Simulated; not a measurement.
This HfS3 structure is the end of a relaxation. It was relaxed at this level from a Materials Project cell.

All numbers below come from DFT PBE, scalar-relativistic, plane waves, PAW. Cutoff 420 eV, Γ-centred mesh, Gaussian smearing, no spin polarisation.

```
CELL_PARAMETERS angstrom
5.15466 0.00000 0.00000
0.00000 3.61878 0.00000
-1.07146 0.00000 9.85621
ATOMIC_POSITIONS crystal
Hf 0.77922 0.75000 0.64045
Hf 0.22078 0.25000 0.35955
S 0.39161 0.75000 0.20165
S 0.60839 0.25000 0.79835
S 0.73996 0.25000 0.45161
S 0.26004 0.75000 0.54839
S 0.01511 0.25000 0.79893
S 0.98489 0.75000 0.20107
```

The zero of energy is the elements' standard structures at the same level; no fitted shifts are applied.

Question: What space group does it have?

Answer: P2_1/m (No. 11). Conventional cell: a = 5.155 Å, b = 3.619 Å, c = 9.914 Å, β = 96.2°. Around Hf lie 8 S at 2.60–2.73 Å; S on its first site is surrounded by 1 S at 2.10 Å and 2 Hf at 2.61 Å; S on its second site has 4 Hf at 2.60–2.73 Å; S on its third site has 1 S at 2.10 Å and 2 Hf at 2.61 Å.

Question: How far does it lie from the elements in energy?

Answer: −1.192 eV/atom. A negative formation energy is needed for stability but isn't enough: competing phases decide.

Question: Is it a metal?

Answer: No, the gap on the 6×8×4 mesh is 1.13 eV.

The last run used a 6×8×4 mesh (in the run's order of axes) for its 8-atom cell and Gaussian smearing of 0.02 eV. No dispersion correction is applied, so the spacing and binding between layers, chains or molecules are poorly described. Spin–orbit coupling, which can matter for Hf, is left out. Kohn–Sham gaps at this level usually fall short of measured ones. The reference form of S is held partly by dispersion forces, which this level lacks. Symmetry constrained the relaxation, so the result can be a saddle point.

Wall-clock times with 8 atoms in the input, where recorded: PBE single point, 4.9 s; PBE cell relaxation (2 runs), 31 s to 2.3 min each. They ran on one thread of AMD EPYC 9R45 (Zen 5). Launch command: `dft run input.yaml --threads 1 --pin off --max-ram 2560MiB --backend cpu --events-out ev --progress --plain --runs-dir out`. This isn't a like-for-like benchmark. The hosts were shared, and the program was a development build.
